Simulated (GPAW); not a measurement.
# MgSe (Fm-3m) in GPAW: relaxation of cell and atoms with PBEsol+D4

Aim: the relaxation of cell and atoms of MgSe with PBEsol+D4.

All numbers are computed with GPAW 26.7.0; they aren't measurements. Logs are shortened: lines on timing, memory, paths and dates and some standing lists are left out, and cuts for length are marked. The log counts tension as positive stress, the text compression.

## (1) The crystal as given

Symmetry: Fm-3m, No. 225, cubic system. Conventional cell: a = 5.451 Å, b = 5.451 Å, c = 5.451 Å, α = 90.00°, β = 90.00°, γ = 90.00°. Se (site symmetry m-3m) has 6 Mg at 2.73 Å as nearest neighbours. Mg (site symmetry m-3m) is surrounded by 6 Se at 2.73 Å.

## (2) Relaxation of cell and atoms, PBEsol+D4

run.py

```python
from ase import Atoms
from ase.calculators.mixing import SumCalculator
from ase.filters import FrechetCellFilter
from ase.io import write
from ase.optimize import BFGS
from dftd4.ase import DFTD4
from gpaw import GPAW, PW, setup_paths

setup_paths.insert(0, '.')

atoms = Atoms(['Se', 'Mg'],
              cell=[[0.0, 2.7255, 2.7255],
                    [2.7255, 0.0, 2.7255],
                    [2.7255, 2.7255, 0.0]],
              scaled_positions=[[0.5, 0.5, 0.5],
                                [0.0, 0.0, 0.0]],
              pbc=True)

calc = GPAW(mode=PW(800),
            xc='PBEsol',
            kpts={'size': (8, 8, 8), 'gamma': True},
            occupations={'name': 'fermi-dirac', 'width': 0.05},
            nbands=16,
            convergence={'density': 1e-05, 'forces': 0.0001},
            maxiter=150,
            txt='gpaw.txt')
atoms.calc = SumCalculator([calc, DFTD4(method='pbesol')])
opt = BFGS(FrechetCellFilter(atoms), trajectory='relax.traj', logfile='-')
done = opt.run(fmax=0.02, steps=60)
calc.write('gs.gpw')
write('result.traj', atoms)
print('Converged:', done)
print('Cell:', atoms.cell.cellpar().round(4))
print('Volume:', round(atoms.get_volume(), 4))
print(atoms.get_scaled_positions().round(5))
```

Potentials or basis: PAW data sets generated in the run's folder for this functional, pw.

On the command line:

```console
> gpaw-setup -f PBEsol Mg Se
> OMP_NUM_THREADS=1 python run.py
```

gpaw.txt:

```text
__  _  _
 | _ |_)|_||  |
 |__||  | ||/\| - 26.7.0

Input parameters:
  mode=PW(ecut=800.0),
  convergence={'density': 1e-05, 'forces': 0.0001},
  kpts=MonkhorstPack(size=(8, 8, 8), gamma=True),
  maxiter=150,
  nbands=16,
  occupations=Occupations(name='fermi-dirac', width=0.05),
  xc=XC(name='PBEsol')

Diagonalizing LCAO Hamiltonian
Converting LCAO to pw mode

                Se

       Mg

Atoms  # Å, Bohr magnetons
|   | symbol |        x |        y |        z |    initial magnetic moments |
|---|--------|----------|----------|----------|-----------------------------|
| 0 |     Se | 2.725500 | 2.725500 | 2.725500 | ( 0.0000,  0.0000,  0.0000) |
| 1 |     Mg | 0.000000 | 0.000000 | 0.000000 | ( 0.0000,  0.0000,  0.0000) |

Unit cell  # Å
| periodic |        x |        y |        z |  lengths |    angles |
|----------|----------|----------|----------|----------|-----------|
|      yes | 0.000000 | 2.725500 | 2.725500 | 3.854439 | 60.000000 |
|      yes | 2.725500 | 0.000000 | 2.725500 | 3.854439 | 60.000000 |
|      yes | 2.725500 | 2.725500 | 0.000000 | 3.854439 | 60.000000 |

Number of symmetries: 48
Symmetry operations  # r_c * U_cc + t_c -> r_c
|    | kind |            matrix            |
|----|------|------------------------------|
|  0 |  σ   |  1, 0, 0,  1, 0,-1,  1,-1, 0 |
|  1 |  C2  |  1, 0, 0,  1,-1, 0,  1, 0,-1 |
|  2 |  E   |  1, 0, 0,  0, 1, 0,  0, 0, 1 |
|  3 |  σ   |  1, 0, 0,  0, 0, 1,  0, 1, 0 |
|  4 |  C4  |  1, 0,-1,  1, 0, 0,  1,-1, 0 |
|  5 |  S6  |  1, 0,-1,  1,-1, 0,  1, 0, 0 |
|  6 |  σ   |  1, 0,-1,  0, 1,-1,  0, 0,-1 |
|  7 |  C3  |  1, 0,-1,  0, 0,-1,  0, 1,-1 |
|  8 |  S6  |  1,-1, 0,  1, 0, 0,  1, 0,-1 |
|  9 |  C4  |  1,-1, 0,  1, 0,-1,  1, 0, 0 |
| 10 |  C3  |  1,-1, 0,  0,-1, 1,  0,-1, 0 |
| 11 |  σ   |  1,-1, 0,  0,-1, 0,  0,-1, 1 |
| 12 |  σ   |  0, 1, 0,  1, 0, 0,  0, 0, 1 |
| 13 |  C4  |  0, 1, 0,  0, 1,-1, -1, 1, 0 |
| 14 |  C3  |  0, 1, 0,  0, 0, 1,  1, 0, 0 |
| 15 |  S6  |  0, 1, 0, -1, 1, 0,  0, 1,-1 |
| 16 |  C2  |  0, 1,-1,  1, 0,-1,  0, 0,-1 |
| 17 |  σ   |  0, 1,-1,  0, 1, 0, -1, 1, 0 |
| 18 |  S4  |  0, 1,-1,  0, 0,-1,  1, 0,-1 |
| 19 |  C4  |  0, 1,-1, -1, 1, 0,  0, 1, 0 |
| 20 |  C3  |  0, 0, 1,  1, 0, 0,  0, 1, 0 |
| 21 |  σ   |  0, 0, 1,  0, 1, 0,  1, 0, 0 |
| 22 |  S6  |  0, 0, 1,  0,-1, 1, -1, 0, 1 |
| 23 |  C4  |  0, 0, 1, -1, 0, 1,  0,-1, 1 |
| 24 |  S4  |  0, 0,-1,  1, 0,-1,  0, 1,-1 |
| 25 |  C3  |  0, 0,-1,  0, 1,-1,  1, 0,-1 |
| 26 |  C2  |  0, 0,-1,  0,-1, 0, -1, 0, 0 |
| 27 |  S6  |  0, 0,-1, -1, 0, 0,  0,-1, 0 |
| 28 |  S4  |  0,-1, 1,  1,-1, 0,  0,-1, 0 |
| 29 |  C4  |  0,-1, 1,  0, 0, 1, -1, 0, 1 |
| 30 |  C2  |  0,-1, 1,  0,-1, 0,  1,-1, 0 |
| 31 |  σ   |  0,-1, 1, -1, 0, 1,  0, 0, 1 |
| 32 |  C3  |  0,-1, 0,  1,-1, 0,  0,-1, 1 |
| 33 |  S6  |  0,-1, 0,  0, 0,-1, -1, 0, 0 |
| 34 |  S4  |  0,-1, 0,  0,-1, 1,  1,-1, 0 |
| 35 |  C2  |  0,-1, 0, -1, 0, 0,  0, 0,-1 |
| 36 |  C2  | -1, 1, 0,  0, 1, 0,  0, 1,-1 |
| 37 |  S6  | -1, 1, 0,  0, 1,-1,  0, 1, 0 |
| 38 |  S4  | -1, 1, 0, -1, 0, 1, -1, 0, 0 |
| 39 |  C3  | -1, 1, 0, -1, 0, 0, -1, 0, 1 |
| 40 |  S6  | -1, 0, 1,  0, 0, 1,  0,-1, 1 |
| 41 |  C2  | -1, 0, 1,  0,-1, 1,  0, 0, 1 |
| 42 |  C3  | -1, 0, 1, -1, 1, 0, -1, 0, 0 |
| 43 |  S4  | -1, 0, 1, -1, 0, 0, -1, 1, 0 |
| 44 |  C2  | -1, 0, 0,  0, 0,-1,  0,-1, 0 |
| 45 |  i   | -1, 0, 0,  0,-1, 0,  0, 0,-1 |
| 46 |  σ   | -1, 0, 0, -1, 1, 0, -1, 0, 1 |
| 47 |  C2  | -1, 0, 0, -1, 0, 1, -1, 1, 0 |

BZ-sampling:
  Number of BZ points: 512
  Number of IBZ points: 29

  Monkhorst-Pack size: [8, 8, 8]
  Monkhorst-Pack shift: [0.0625, 0.0625, 0.0625]

K-points  # in reciprocal-cell coordinates
|     |                                coordinates |     weight |
|-----|--------------------------------------------|------------|
|   0 | (  0.00000000,   0.00000000,   0.00000000) | 0.00195312 |
|   1 | (  0.12500000,   0.12500000,   0.00000000) | 0.01171875 |
|   2 | (  0.12500000,   0.12500000,   0.12500000) | 0.01562500 |
|   3 | (  0.25000000,   0.12500000,   0.12500000) | 0.02343750 |
|   4 | (  0.25000000,   0.25000000,   0.00000000) | 0.01171875 |
|   5 | (  0.25000000,   0.25000000,   0.12500000) | 0.04687500 |
|   6 | (  0.25000000,   0.25000000,   0.25000000) | 0.01562500 |
|   7 | (  0.37500000,   0.25000000,  -0.37500000) | 0.04687500 |
|   8 | (  0.37500000,   0.25000000,   0.12500000) | 0.04687500 |
|   9 | (  0.37500000,   0.25000000,   0.25000000) | 0.04687500 |
| ... |                                            |            |
|  28 | (  0.50000000,   0.50000000,   0.50000000) | 0.00781250 |

Plane wave coefficients: 2120
Cutoff: 800.0 eV
[... 143 lines left out ...]
|          1 |       -37.198 |     2.000 |
|          2 |       -37.198 |     2.000 |
|          3 |       -37.198 |     2.000 |
|          4 |        -8.091 |     2.000 |
|          5 |         4.870 |     2.000 |
[... 8 lines left out ...]
|         14 |        15.686 |     0.000 |
|         15 |        16.093 |     0.000 |

Gap: 1.778 eV
Transition (v -> c):
  (s=0, k=0, n=7, [0.00, 0.00, 0.00]) -> (s=0, k=24, n=8, [0.50, 0.50, 0.00])
Direct/indirect transitions are different
Direct gap: 2.515 eV
Transition at: (s=0, k=0, n=7, [0.00, 0.00, 0.00])

Stress tensor  # eV/Ang^3
|         x |         y |         z |
|-----------|-----------|-----------|
| -0.000008 | -0.000000 |  0.000000 |
| -0.000000 | -0.000008 |  0.000000 |
|  0.000000 |  0.000000 | -0.000008 |

Forces  # eV/Ang
|       x |        y |        z |
|---------|----------|----------|
| 0.00000 | -0.00000 |  0.00000 |  # Se   0
| 0.00000 | -0.00000 | -0.00000 |  # Mg   1

Diagonalizing LCAO Hamiltonian
Converting LCAO to pw mode

                Se

       Mg

Atoms  # Å, Bohr magnetons
|   | symbol |         x |        y |        z |    initial magnetic moments |
|---|--------|-----------|----------|----------|-----------------------------|
| 0 |     Se |  2.722283 | 2.722283 | 2.722283 | ( 0.0000,  0.0000,  0.0000) |
| 1 |     Mg | -0.000000 | 0.000000 | 0.000000 | ( 0.0000,  0.0000,  0.0000) |

Unit cell  # Å
| periodic |        x |        y |        z |  lengths |    angles |
|----------|----------|----------|----------|----------|-----------|
|      yes | 0.000000 | 2.722283 | 2.722283 | 3.849889 | 60.000000 |
|      yes | 2.722283 | 0.000000 | 2.722283 | 3.849889 | 60.000000 |
|      yes | 2.722283 | 2.722283 | 0.000000 | 3.849889 | 60.000000 |

Number of symmetries: 12
Symmetry operations  # r_c * U_cc + t_c -> r_c
|    | kind |            matrix            |
|----|------|------------------------------|
|  0 |  E   |  1, 0, 0,  0, 1, 0,  0, 0, 1 |
|  1 |  σ   |  1, 0, 0,  0, 0, 1,  0, 1, 0 |
|  2 |  σ   |  0, 1, 0,  1, 0, 0,  0, 0, 1 |
|  3 |  C3  |  0, 1, 0,  0, 0, 1,  1, 0, 0 |
|  4 |  C3  |  0, 0, 1,  1, 0, 0,  0, 1, 0 |
|  5 |  σ   |  0, 0, 1,  0, 1, 0,  1, 0, 0 |
|  6 |  C2  |  0, 0,-1,  0,-1, 0, -1, 0, 0 |
|  7 |  S6  |  0, 0,-1, -1, 0, 0,  0,-1, 0 |
|  8 |  S6  |  0,-1, 0,  0, 0,-1, -1, 0, 0 |
|  9 |  C2  |  0,-1, 0, -1, 0, 0,  0, 0,-1 |
| 10 |  C2  | -1, 0, 0,  0, 0,-1,  0,-1, 0 |
| 11 |  i   | -1, 0, 0,  0,-1, 0,  0, 0,-1 |

BZ-sampling:
  Number of BZ points: 512
  Number of IBZ points: 65
[... 165 lines left out ...]
|          1 |       -37.156 |     2.000 |
|          2 |       -37.156 |     2.000 |
|          3 |       -37.156 |     2.000 |
|          4 |        -8.074 |     2.000 |
|          5 |         4.906 |     2.000 |
[... 8 lines left out ...]
|         14 |        15.747 |     0.000 |
|         15 |        16.153 |     0.000 |

Gap: 1.784 eV
Transition (v -> c):
  (s=0, k=0, n=7, [0.00, 0.00, 0.00]) -> (s=0, k=60, n=8, [0.50, 0.50, 0.00])
Direct/indirect transitions are different
Direct gap: 2.539 eV
Transition at: (s=0, k=0, n=7, [0.00, 0.00, 0.00])

Stress tensor  # eV/Ang^3
|         x |         y |         z |
|-----------|-----------|-----------|
| -0.001459 |  0.000000 |  0.000000 |
|  0.000000 | -0.001459 |  0.000000 |
|  0.000000 |  0.000000 | -0.001459 |

Forces  # eV/Ang
|        x |        y |        z |
|----------|----------|----------|
| -0.00000 |  0.00000 | -0.00000 |  # Se   0
|  0.00000 | -0.00000 |  0.00000 |  # Mg   1

Interpolating wave functions to new cell

               Se

       Mg

Atoms  # Å, Bohr magnetons
|   | symbol |         x |         y |         z |    initial magnetic moments |
|---|--------|-----------|-----------|-----------|-----------------------------|
| 0 |     Se |  2.707015 |  2.707015 |  2.707015 | ( 0.0000,  0.0000,  0.0000) |
| 1 |     Mg | -0.000000 | -0.000000 | -0.000000 | ( 0.0000,  0.0000,  0.0000) |

Unit cell  # Å
| periodic |        x |        y |        z |  lengths |    angles |
|----------|----------|----------|----------|----------|-----------|
|      yes | 0.000000 | 2.707015 | 2.707015 | 3.828298 | 59.999999 |
|      yes | 2.707015 | 0.000000 | 2.707015 | 3.828298 | 59.999999 |
|      yes | 2.707015 | 2.707015 | 0.000000 | 3.828298 | 59.999999 |

Number of symmetries: 12
Symmetry operations  # r_c * U_cc + t_c -> r_c
|    | kind |            matrix            |
|----|------|------------------------------|
|  0 |  E   |  1, 0, 0,  0, 1, 0,  0, 0, 1 |
|  1 |  σ   |  1, 0, 0,  0, 0, 1,  0, 1, 0 |
|  2 |  σ   |  0, 1, 0,  1, 0, 0,  0, 0, 1 |
|  3 |  C3  |  0, 1, 0,  0, 0, 1,  1, 0, 0 |
|  4 |  C3  |  0, 0, 1,  1, 0, 0,  0, 1, 0 |
|  5 |  σ   |  0, 0, 1,  0, 1, 0,  1, 0, 0 |
|  6 |  C2  |  0, 0,-1,  0,-1, 0, -1, 0, 0 |
|  7 |  S6  |  0, 0,-1, -1, 0, 0,  0,-1, 0 |
|  8 |  S6  |  0,-1, 0,  0, 0,-1, -1, 0, 0 |
|  9 |  C2  |  0,-1, 0, -1, 0, 0,  0, 0,-1 |
| 10 |  C2  | -1, 0, 0,  0, 0,-1,  0,-1, 0 |
| 11 |  i   | -1, 0, 0,  0,-1, 0,  0, 0,-1 |

BZ-sampling:
  Number of BZ points: 512
  Number of IBZ points: 65
[... 164 lines left out ...]
|          1 |       -36.956 |     2.000 |
|          2 |       -36.956 |     2.000 |
|          3 |       -36.956 |     2.000 |
|          4 |        -7.997 |     2.000 |
|          5 |         5.080 |     2.000 |
[... 8 lines left out ...]
|         14 |        15.921 |     0.000 |
|         15 |        16.440 |     0.000 |

Gap: 1.810 eV
Transition (v -> c):
  (s=0, k=0, n=7, [0.00, 0.00, 0.00]) -> (s=0, k=60, n=8, [0.50, 0.50, 0.00])
Direct/indirect transitions are different
Direct gap: 2.653 eV
Transition at: (s=0, k=0, n=7, [0.00, 0.00, 0.00])

Stress tensor  # eV/Ang^3
|         x |         y |         z |
|-----------|-----------|-----------|
| -0.008667 |  0.000000 |  0.000000 |
|  0.000000 | -0.008667 |  0.000000 |
|  0.000000 |  0.000000 | -0.008667 |

Forces  # eV/Ang
|       x |        y |        z |
|---------|----------|----------|
| 0.00000 | -0.00000 | -0.00000 |  # Se   0
| 0.00000 |  0.00000 |  0.00000 |  # Mg   1

# Writing to gs.gpw (mode='')
```

It took 78 s on 1 thread of Arm Neoverse V2, shared host; peak memory 0.26 GiB.

What came out:

| Item | Value |
| --- | --- |
| Free energy | -8.5544 eV |
| Relaxed volume | 19.84 Å³/atom |
| Relaxed cell | a = 3.828 Å, b = 3.828 Å, c = 3.828 Å, α = 60.00°, β = 60.00°, γ = 60.00° |
| Space group after relaxing (to 0.05 Å) | Fm-3m (No. 225) |
| Energy gained by relaxing | 1.7 meV/atom |
| Ionic steps | 3 |
| Pressure after relaxing | 0.0 GPa |
| Band gap on the k mesh | 1.81 eV, indirect (least direct gap 2.65 eV) |
| Dispersion energy per atom | -0.176 eV |

Step by step:
```
step  energy change (eV)  largest force (eV/Å)  pressure (GPa)  volume (Å³)
   1              0.0000                0.0000           -1.31        40.49
   2             -0.0011                0.0000           -1.09        40.35
   3             -0.0033                0.0000            0.02        39.67
```

Final structure:
```
CELL_PARAMETERS angstrom
0.00000 2.70702 2.70702
2.70702 0.00000 2.70702
2.70702 2.70702 0.00000
ATOMIC_POSITIONS crystal
Se 0.50000 0.50000 0.50000
Mg 0.00000 0.00000 0.00000
```

Caveat: the real-space grid changes only in steps as the cell moves. A k mesh can miss the band edges.
